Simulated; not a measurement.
The system is LiFeAs.

```
CELL_PARAMETERS angstrom
-1.50992 1.50992 4.00368
1.50992 -1.50992 4.00368
1.50992 1.50992 -4.00368
ATOMIC_POSITIONS crystal
As 0.85862 0.85862 0.00000
Fe 0.21249 0.21249 0.00000
Li 0.53459 0.53459 0.00000
```

Measurements of this composition are mostly on another form, of space group No. 129.

Base run:

```yaml
Program: an electronic-structure code
Functional: PBE
Potentials_or_basis: built-in PAW
Cutoff: "420 eV (not typed: the program's choice for these potentials)"
k_mesh: 10 × 10 × 10
Occupations: fermi-dirac, width 0.05 eV
Spin: collinear spin, ferromagnetic start
Starting_moments: "[0.0, 6.0, 0.0] μB"
Fixed_moment: 6 μB
```

Its results: pressure 51.1 GPa; site moments As +0.60; Fe +3.84; Li +0.31 μB; largest force 1.850 eV/Å.

Question: The run is repeated on the same cell with these changes: fixed moment from 6 μB to 1.5 μB; moments at the start from [0.0, 6.0, 0.0] to [0.0, 1.5, 0.0]. What comes out?

Answer: Pressure 5.6 GPa; site moments As -0.06; Fe +1.64; Li -0.03 μB; largest force 0.182 eV/Å.

Caveats: the total moment is fixed, so each spin has its own Fermi level; a cell with one magnetic atom can't hold antiferromagnetic order, which such compounds often take; the thresholds are loose for stress; the pressure on the cell as given is tens of GPa (some runs); forces of over 1 eV/Å show positions far from the minimum, so gaps and moduli don't describe the material at rest (some runs).

Of two timed runs behind this (PBE single point; inputs of 3 atoms), the shorter took 9 s of wall time and the longer 10 s, on 2 threads of Arm Neoverse V2. Launch command: `dft run input.yaml --threads 2 --pin off --max-ram 5632MiB --backend cpu --events-out ev --progress --plain --runs-dir out`. The hosts were shared, so the times are rough. The program was a development build.
